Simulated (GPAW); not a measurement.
Crystal: TePtSe.

```
CELL_PARAMETERS angstrom
3.90767 0.00000 0.00000
-1.95383 3.38414 0.00000
0.00000 0.00000 5.34241
ATOMIC_POSITIONS crystal
Pt 0.33333 0.66667 0.99249
Te 0.00000 0.00000 0.25261
Se 0.66667 0.33333 0.75490
```

The cell comes from a database or a generator and needn't be the stable form of this composition.

| Quantity | Value |
| --- | --- |
| Program | GPAW 26.7.0 |
| Task | relaxation of cell and atoms |
| Functional | PBEsol |
| Potentials or basis | PAW data sets generated in the run's folder for this functional |
| Cutoff | 600 eV |
| Basis | pw |
| k mesh | 6 × 6 × 4 |
| Occupations | fermi-dirac, width 0.05 eV |
| Spin | no spin polarisation |

At the start: pressure -2.8 GPa; volume 23.55 Å³/atom.

Task: Where does the relaxation end?

Result: Over 14 steps the energy falls by 22.1 meV/atom and the volume is 21.80 Å³/atom (-7.4 %); space group P3m1 (No. 156, to 0.05 Å).

The path:
```tsv
step	energy change (eV)	largest force (eV/Å)	pressure (GPa)	volume (Å³)
1	0.0000	0.0493	-2.80	70.65
2	-0.0067	0.0343	-2.18	70.23
3	-0.0193	0.3021	0.09	68.67
4	-0.0224	0.3063	0.32	68.37
5	-0.0465	0.2273	2.20	64.97
6	-0.0529	0.1522	1.09	65.55
7	-0.0579	0.1765	-0.05	65.72
8	-0.0597	0.1763	-0.29	65.74
9	-0.0633	0.1605	-0.40	65.62
10	-0.0647	0.1395	-0.18	65.49
11	-0.0655	0.1235	0.09	65.38
12	-0.0661	0.0836	0.21	65.34
13	-0.0664	0.0303	0.16	65.36
14	-0.0664	0.0073	0.05	65.40
```

Final structure:
```cif
data_structure
_symmetry_space_group_name_H-M 'P 1'
_symmetry_Int_Tables_number 1
_cell_length_a 3.9045
_cell_length_b 3.9045
_cell_length_c 4.9537
_cell_angle_alpha 90.000
_cell_angle_beta 90.000
_cell_angle_gamma 120.000
_cell_volume 65.40
loop_
_atom_site_label
_atom_site_type_symbol
_atom_site_fract_x
_atom_site_fract_y
_atom_site_fract_z
_atom_site_occupancy
Pt1 Pt 0.33333 0.66667 0.99153 1
Te1 Te 0.00000 0.00000 0.26852 1
Se1 Se 0.66667 0.33333 0.73995 1
```

Caveat: the real-space grid changes only in steps as the cell moves.

Cost: the PBEsol cell relaxation behind this (3 atoms in its input) took 7.3 min (wall time) on one thread of Arm Neoverse V1. The host was shared, so the time is rough.
